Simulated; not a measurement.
Input file:

```yaml
crystal:
  lattice:
    - [6.0350681689, 0.0, 0.0]
    - [0.0, 3.6422858901, 0.0]
    - [0.0, 0.0, 7.0976018511]
  atoms:
    - { symbol: Ca, position: [0.2502722317, 0.25, 0.8923532988] }
    - { symbol: Ca, position: [0.7497277683, 0.75, 0.1076467012] }
    - { symbol: Ca, position: [0.7502722317, 0.25, 0.6076467012] }
    - { symbol: Ca, position: [0.2497277683, 0.75, 0.3923532988] }
    - { symbol: F, position: [0.4827249809, 0.25, 0.1619814735] }
    - { symbol: F, position: [0.5172750191, 0.75, 0.8380185265] }
    - { symbol: F, position: [0.9827249809, 0.25, 0.3380185265] }
    - { symbol: F, position: [0.0172750191, 0.75, 0.6619814735] }
    - { symbol: F, position: [0.6418238501, 0.75, 0.423976296] }
    - { symbol: F, position: [0.3581761499, 0.25, 0.576023704] }
    - { symbol: F, position: [0.1418238501, 0.75, 0.076023704] }
    - { symbol: F, position: [0.8581761499, 0.25, 0.923976296] }
basis:
  ecutwfc: 500
kpoints:
  mp_grid: { grid: [4, 6, 4] }
hamiltonian:
  xc: r2scan
scf:
  occupations: { method: gaussian, width: 0.02 }
output:
  forces: true
  stress: true
  eigenvalues: true
relax:
  adjacent_minimum: "off"
  f_tol: 0.01
  max_steps: 30
  cell: { stress_tol: 0.1, fix: [volume] }
```

Command:
```bash
dft run input.yaml --threads 2 --pin off --max-ram 5120MiB --backend cpu --events-out ev --progress --plain --runs-dir out
```

These are results of DFT r2SCAN, scalar-relativistic, plane waves, PAW, not measurements.

From the run's log, abridged (final results; tables in files aren't shown):

```
SCF 6 converged in 4 iterations: F = -13791.942944 eV  dr2 = 2.37e-10
SCF converged after 4 iterations
Free energy (F): -13791.942944 eV
Harris-Foulkes:  -13791.942944 eV  (|F-HF|=4.27e-10)
Internal energy: -13791.942944 eV  (E = F + TS)
E sigma→0 (E₀):  -13791.942944 eV
Fermi energy:    7.421538 eV
--- Per-component energies (eV) ---
  E_band       = -792.701598
  E_kinetic    = 2781.787046
  E_local      = -6699.581169  (includes V_loc(G=0)·N_el)
  E_nonlocal   = 832.724259
  E_hartree    = 2346.053759
  E_xc         = -1188.586487
  E_vxc        = -1716.348656  (∫ρ·V_xc dr)
  E_paw        = -5078.709262  (= ΣΔE_a)
  E_vpaw       = -799.366689  (= ΣTr[D̂ρ^β])
  E_aug_tail   = 0.008415  (compensation charges beyond the density's cutoff)
  E_vtau       = 115.968001  (kinetic-family band-sum trace: ∫τ·v_τ [+ j·A + Jᵃ·Aᵃ] dr)
  E_ewald      = -6784.505712
  E_core_change = -1.133793  (= ΣΔE_core)
  E_smearing   =  0.000000  (= −TS)
--- Forces (eV/Å), atoms counted from 1 ---
  atom   1  Ca     0.00013375     0.00000000    -0.00010670
  atom   2  Ca    -0.00013375     0.00000000     0.00010670
  atom   3  Ca     0.00013375     0.00000000     0.00010670
  atom   4  Ca    -0.00013375     0.00000000    -0.00010670
  atom   5  F     -0.00085633     0.00000000    -0.00005508
  atom   6  F      0.00085633     0.00000000     0.00005508
  atom   7  F     -0.00085633     0.00000000     0.00005508
  atom   8  F      0.00085633     0.00000000    -0.00005508
  atom   9  F      0.00093904     0.00000000     0.00037198
  atom  10  F     -0.00093904     0.00000000    -0.00037198
  atom  11  F      0.00093904     0.00000000    -0.00037198
  atom  12  F     -0.00093904     0.00000000     0.00037198
--- Stress (GPa, compression-positive) ---
       -4.008282       0.000000       0.000000
        0.000000      -4.024151       0.000000
        0.000000       0.000000      -4.014028
  P = ⅓ Tr σ = -4.0155 GPa (-40.155 kbar)
--- Band table (eV; the first three rows and the last of 36) ---
  k-point 0: bands = ["-34.2565", "-34.2271", "-34.2192", "-34.2178", "-18.1480", "-17.8663", "-17.8587", "-17.5236", "-17.4814", "-17.3481", "-17.1160", "-17.0890", "-14.3624", "-14.3614", "-14.3340", "-14.3135", "-14.2954", "-14.2884", "-14.2874", "-14.2255", "-14.1334", "-14.0807", "-13.9327", "-13.7913", "1.1381", "1.1548", "1.2580", "1.2881", "1.5561", "1.5943", "1.6310", "1.6848", "1.7009", "1.7861", "2.0054", "2.1095", "2.1725", "2.4511", "2.4889", "2.4960", "2.5775", "2.6268", "2.7321", "2.9046", "3.0165", "3.1220", "3.1795", "3.2788", "11.5643", "12.0080", "12.4187", "12.4886", "13.2185", "13.2559", "13.2910", "13.4559", "13.5029", "13.6494", "13.7286", "13.7585"]
  k-point 1: bands = ["-34.2530", "-34.2334", "-34.2171", "-34.2170", "-18.1157", "-17.9181", "-17.8091", "-17.5778", "-17.4626", "-17.3572", "-17.1127", "-17.0890", "-14.3562", "-14.3320", "-14.3224", "-14.2941", "-14.2935", "-14.2918", "-14.2878", "-14.2139", "-14.1531", "-14.0328", "-13.9867", "-13.8316", "1.0776", "1.0883", "1.2671", "1.2845", "1.5742", "1.5863", "1.6233", "1.6880", "1.8129", "1.8273", "2.0494", "2.2125", "2.2237", "2.2319", "2.4982", "2.5368", "2.5771", "2.6840", "2.7951", "2.9544", "2.9628", "3.1064", "3.1322", "3.1347", "11.8814", "12.1692", "12.4440", "12.4943", "13.0026", "13.0564", "13.4366", "13.4686", "13.5112", "13.6043", "13.6320", "13.8002"]
  k-point 2: bands = ["-34.2441", "-34.2441", "-34.2162", "-34.2162", "-18.0264", "-18.0264", "-17.6929", "-17.6929", "-17.4107", "-17.4107", "-17.0967", "-17.0967", "-14.3403", "-14.3403", "-14.3101", "-14.3101", "-14.2897", "-14.2897", "-14.2043", "-14.2043", "-14.1187", "-14.1187", "-13.9297", "-13.9297", "1.0368", "1.0368", "1.2653", "1.2653", "1.6030", "1.6030", "1.6450", "1.6450", "1.9662", "1.9662", "1.9736", "1.9736", "2.3688", "2.3688", "2.5450", "2.5450", "2.6188", "2.6188", "2.8559", "2.8559", "3.0022", "3.0022", "3.0716", "3.0716", "12.4561", "12.4561", "12.5067", "12.5067", "12.7015", "12.7015", "13.4586", "13.4586", "13.5255", "13.5255", "13.7967", "13.7967"]
  k-point 35: bands = ["-34.2138", "-34.2138", "-34.2138", "-34.2138", "-17.9322", "-17.9322", "-17.9322", "-17.9322", "-17.2440", "-17.2440", "-17.2440", "-17.2440", "-14.3983", "-14.3983", "-14.3983", "-14.3983", "-14.2894", "-14.2894", "-14.2894", "-14.2894", "-13.9518", "-13.9518", "-13.9518", "-13.9518", "0.9627", "0.9627", "0.9627", "0.9627", "1.3734", "1.3734", "1.3734", "1.3734", "2.0069", "2.0069", "2.0069", "2.0069", "2.6550", "2.6550", "2.6550", "2.6550", "2.7951", "2.7951", "2.7951", "2.7951", "3.0381", "3.0381", "3.0381", "3.0381", "12.9430", "12.9430", "12.9430", "12.9430", "13.5426", "13.5426", "13.5426", "13.5426", "13.8670", "13.8670", "13.8670", "13.8670"]
--- Relaxed structure (5 steps of the walk, 5 accepted, 1 SCFs on fresh bases) ---
  F+E_penalty+E_count = -13791.94294427 eV   max|allowed force component| = 9.390e-4 eV/Å   (the final SCF, on the basis selected at the relaxed cell)
  cell:  # Å, volume = 156.0155 Å³
    - [6.01892211, 0.0, 0.0]
    - [0.0, 3.65290259, 0.0]
    - [0.0, 0.0, 7.09595788]
  atoms:
    - { symbol: Ca, position: [0.25191446, 0.25000000, 0.89623208] }
    - { symbol: Ca, position: [0.74808553, 0.75000000, 0.10376791] }
    - { symbol: Ca, position: [0.75191446, 0.25000000, 0.60376791] }
    - { symbol: Ca, position: [0.24808553, 0.75000000, 0.39623208] }
    - { symbol: F, position: [0.48740385, 0.25000000, 0.15836595] }
    - { symbol: F, position: [0.51259614, 0.75000000, 0.84163404] }
    - { symbol: F, position: [0.98740385, 0.25000000, 0.34163404] }
    - { symbol: F, position: [0.01259614, 0.75000000, 0.65836595] }
    - { symbol: F, position: [0.64049483, 0.75000000, 0.42133336] }
    - { symbol: F, position: [0.35950516, 0.25000000, 0.57866663] }
    - { symbol: F, position: [0.14049483, 0.75000000, 0.07866663] }
    - { symbol: F, position: [0.85950516, 0.25000000, 0.92133336] }
```

The relaxation met its thresholds.

It took 100 s on 2 threads of Arm Neoverse V2 (shared host), peak memory 0.87 GiB.